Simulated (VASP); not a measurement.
Si2N2O, 10 atoms in the cell. The structure is orthorhombic, space group Cmc2_1 (No. 36). Conventional cell: a = 8.928 Å, b = 5.519 Å, c = 4.867 Å, α = 90.00°, β = 90.00°, γ = 90.00°. Si (site symmetry 1) has 1 O at 1.63 Å and 3 N at 1.73 Å as nearest neighbours. N (site symmetry 1) has 3 Si at 1.73 Å as nearest neighbours. O (site symmetry m) is surrounded by 2 Si at 1.63 Å. The cell comes from a database or a generator and needn't be the stable form of this composition.

```yaml
Program: VASP 6.6.1
Task: Born charges and dielectric tensor
Functional: LDA
Potentials_or_basis: VASP PAW LDA potentials, release 64 (Si, N, O)
Cutoff: 600 eV
k_mesh: 4 × 4 × 4
Occupations: gaussian, width 0.02 eV
Spin: no spin polarisation
Further_INCAR_settings: ALGO = Normal; EDIFF = 1e-08; IBRION = 8; NSW = 1
```

Potentials or basis: VASP PAW LDA potentials, release 64 (Si, N, O).

The run is started by

```console
$ cat potpaw_LDA.64/Si/POTCAR potpaw_LDA.64/N/POTCAR potpaw_LDA.64/O/POTCAR > POTCAR
$ mpirun -np 1 vasp_std > vasp.out
```

Hardware: 1 thread of Intel(R) Xeon(R) 6975P-C (Granite Rapids), on a shared host.

Task: Estimate the wall time of this run.

Result: Run time: 27 min on 1 thread of Intel(R) Xeon(R) 6975P-C (Granite Rapids) (shared host), peak memory 0.59 GiB. Counts: scf iterations 252, k points 21.
